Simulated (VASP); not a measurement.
Set up this calculation in VASP 6.6.1, as the native input.

| Property | Result |
| --- | --- |
| Task | band structure |
| Functional | PBE |
| Dispersion | D3(BJ) |
| Potentials or basis | VASP PAW PBE potentials, release 64 (Se, Mo_sv) |
| Cutoff | 520 eV |
| k mesh | 12 × 12 × 1 |
| Occupations | gaussian, width 0.03 eV |
| Spin | no spin polarisation |
| Dipole correction | yes |
| Further INCAR settings | ALGO = Fast; EDIFF = 1e-06; NBANDS = 35 |

The structure of MoSe2 lies in POSCAR:

```
MoSe2                                   
1.0
    3.2808226316      0.0000000000      0.0000000000
   -1.6404113158      2.8412757466      0.0000000000
    0.0000000000      0.0000000000     27.6750000000
  Se              Mo            
     4     2
Direct
     0.3333333300000021    0.6666666699999979    0.3241657335664223
     0.3333333300000021    0.6666666699999979    0.4453154852194048
     0.6666666699999979    0.3333333300000021    0.5546845147805952
     0.6666666699999979    0.3333333300000021    0.6758342664335777
     0.6666666699999979    0.3333333300000021    0.3847440963653226
     0.3333333300000021    0.6666666699999979    0.6152559036346774
```

One way to write it, as run:

INCAR

```
SYSTEM = MoSe2
  PREC = Accurate
  ENCUT = 520
  EDIFF = 1E-6
  ISMEAR = 0
  SIGMA = 0.03
  LREAL = .FALSE.
  LASPH = .TRUE.
  NELM = 80
  ALGO = Fast
  ISIF = 2
  LWAVE = .FALSE.
  LCHARG = .FALSE.
  LMAXMIX = 4
  LDIPOL = .TRUE.
  IDIPOL = 3
  DIPOL = 0.5 0.5 0.500
  GGA = PE
  IVDW = 12
  NBANDS = 35
  LVHAR = .TRUE.
  LVACPOTAV = .TRUE.
  KPAR = 4
```

KPOINTS

```
regular mesh
0
G
  12 12 1
  0 0 0
```

KPOINTS_OPT

```
explicit points
67
Reciprocal
 0.0000000000  0.0000000000  0.0000000000 1
 0.0357142900  0.0000000000  0.0000000000 1
 0.0714285700  0.0000000000  0.0000000000 1
 0.1071428600  0.0000000000  0.0000000000 1
 0.1428571400  0.0000000000  0.0000000000 1
 0.1785714300  0.0000000000  0.0000000000 1
 0.2142857100  0.0000000000  0.0000000000 1
 0.2500000000  0.0000000000  0.0000000000 1
 0.2857142900  0.0000000000  0.0000000000 1
 0.3214285700  0.0000000000  0.0000000000 1
 0.3571428600  0.0000000000  0.0000000000 1
 0.3928571400  0.0000000000  0.0000000000 1
 0.4285714300  0.0000000000  0.0000000000 1
 0.4642857100  0.0000000000  0.0000000000 1
 0.5000000000  0.0000000000  0.0000000000 1
 0.4791666700  0.0416666700  0.0000000000 1
 0.4583333300  0.0833333300  0.0000000000 1
 0.4375000000  0.1250000000  0.0000000000 1
 0.4166666700  0.1666666700  0.0000000000 1
 0.3958333300  0.2083333300  0.0000000000 1
 0.3750000000  0.2500000000  0.0000000000 1
 0.3541666700  0.2916666700  0.0000000000 1
 0.3333333300  0.3333333300  0.0000000000 1
 0.3137254900  0.3137254900  0.0000000000 1
 0.2941176500  0.2941176500  0.0000000000 1
 0.2745098000  0.2745098000  0.0000000000 1
 0.2549019600  0.2549019600  0.0000000000 1
 0.2352941200  0.2352941200  0.0000000000 1
 0.2156862700  0.2156862700  0.0000000000 1
 0.1960784300  0.1960784300  0.0000000000 1
 0.1764705900  0.1764705900  0.0000000000 1
 0.1568627500  0.1568627500  0.0000000000 1
 0.1372549000  0.1372549000  0.0000000000 1
 0.1176470600  0.1176470600  0.0000000000 1
 0.0980392200  0.0980392200  0.0000000000 1
 0.0784313700  0.0784313700  0.0000000000 1
 0.0588235300  0.0588235300  0.0000000000 1
 0.0392156900  0.0392156900  0.0000000000 1
 0.0196078400  0.0196078400  0.0000000000 1
 0.0000000000  0.0000000000  0.0000000000 1
 0.0000000000  0.0000000000  0.0000000000 1
 0.0062796200 -0.0031398100  0.0000000000 1
-0.0062796200  0.0031398100  0.0000000000 1
 0.0183155500 -0.0091577800  0.0000000000 1
-0.0183155500  0.0091577800  0.0000000000 1
-0.0000000000  0.0054383100  0.0000000000 1
 0.0000000000 -0.0054383100  0.0000000000 1
-0.0000000000  0.0158617300  0.0000000000 1
 0.0000000000 -0.0158617300  0.0000000000 1
 0.5000000000  0.0000000000  0.0000000000 1
 0.5062796200 -0.0031398100  0.0000000000 1
 0.4937203800  0.0031398100  0.0000000000 1
 0.5183155500 -0.0091577800  0.0000000000 1
 0.4816844500  0.0091577800  0.0000000000 1
 0.5000000000  0.0054383100  0.0000000000 1
 0.5000000000 -0.0054383100  0.0000000000 1
 0.5000000000  0.0158617300  0.0000000000 1
 0.5000000000 -0.0158617300  0.0000000000 1
 0.3333333300  0.3333333300  0.0000000000 1
 0.3396129500  0.3301935200  0.0000000000 1
 0.3270537100  0.3364731400  0.0000000000 1
 0.3516488800  0.3241755500  0.0000000000 1
 0.3150177800  0.3424911100  0.0000000000 1
 0.3333333300  0.3387716400  0.0000000000 1
 0.3333333300  0.3278950200  0.0000000000 1
 0.3333333300  0.3491950600  0.0000000000 1
 0.3333333300  0.3174716000  0.0000000000 1
```

Potentials or basis: VASP PAW PBE potentials, release 64 (Se, Mo_sv).

The run is started by

```sh
$ cat potpaw_PBE.64/Se/POTCAR potpaw_PBE.64/Mo_sv/POTCAR > POTCAR
$ mpirun -np 4 vasp_std > vasp.out
```

Results of the run:

```json
{
 "Band gap on the k mesh": "1.12 eV, indirect (least direct gap 1.51 eV)",
 "Band gap along the path": "1.09 eV, indirect (least direct gap 1.51 eV)",
 "Dispersion energy per atom": "-0.410 eV",
 "Ionisation potential of the upper face": "5.04 eV"
}
```

Wall time 81 s on 4 MPI ranks on Intel(R) Xeon(R) 6975P-C (Granite Rapids), with other jobs on the host, peak memory 0.53 GiB a rank.
